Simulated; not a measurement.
Clean, relaxed (110) surface of CoSi₂, space group Fm-3m (No. 225) (top face towards +c; atoms held fixed, by place in the list: 1, 2, 3, 4, 5, 6):

```
CELL_PARAMETERS angstrom
3.75651 0.00000 0.00000
0.00000 5.31251 0.00000
0.00000 0.00000 22.63477
ATOMIC_POSITIONS crystal
Co 0.50000 0.50000 0.37553
Si 0.00000 0.75000 0.37553
Si 0.00000 0.25000 0.37553
Co 0.00000 0.00000 0.45851
Si 0.50000 0.25000 0.45851
Si 0.50000 0.75000 0.45851
Co 0.50000 0.50000 0.54078
Si 0.00000 0.75201 0.54254
Si 0.00000 0.24799 0.54254
Co 0.00000 0.00000 0.62527
Si 0.50000 0.24932 0.62229
Si 0.50000 0.75068 0.62229
```

All numbers below come from DFT PBEsol, scalar-relativistic, plane waves, PAW. Plane waves to 420 eV, a k mesh through Γ of 8×6×1 on the computed 12-atom cell and Gaussian smearing (0.10 eV); no spin polarisation. The cell repeats along c with a dipole correction in the vacuum.

With the adsorbate the run is spin-polarised, so any moments that the slab's own atoms take up count into E_ads.

E_ads counts from the clean slab and the free adsorbate (spin-polarised where it has unpaired electrons); negative means bound. With the adsorbate the cell is lengthened along c to keep the vacuum.

(1) Co (atom) is put on the top face (one adsorbate per 20.0 Å²) at each of these sites and relaxed. Order them from strongest to weakest binding.
A. hollow (Si-Co-Si) at (0.33, 0.00)
B. top (Co) at (0.00, 0.00)

Each end is the local minimum or symmetric point that its start leads to. The slab is only 5.6 Å thick, so the energies aren't converged with thickness.

The ends differ in their magnetic moment (2.5, 1.4 μB a cell), so part of the order can come from the spin state that each run reached.

Spin polarisation was left out for CoSi2 (a zero moment there is imposed), and a magnetic state may lie lower.

Answers

(1) A (-4.46 eV), B (-2.96 eV).

Wall time of the runs, where recorded: PBEsol cell relaxation (3 atoms), 44 s on one thread; PBEsol single point, 3.4 min on one thread; PBEsol relaxation (3 runs, 12 to 13 atoms), 1.9 to 19 min each on 2 threads. They ran on various AMD EPYC and Arm Neoverse processors (where recorded). Launch command of the longest: `dft run input.yaml --threads 2 --pin off --max-ram 5120MiB --backend cpu --events-out ev --progress --plain --runs-dir out`. This isn't a like-for-like benchmark. Some hosts were shared, so the times are rough. The program was a development build.
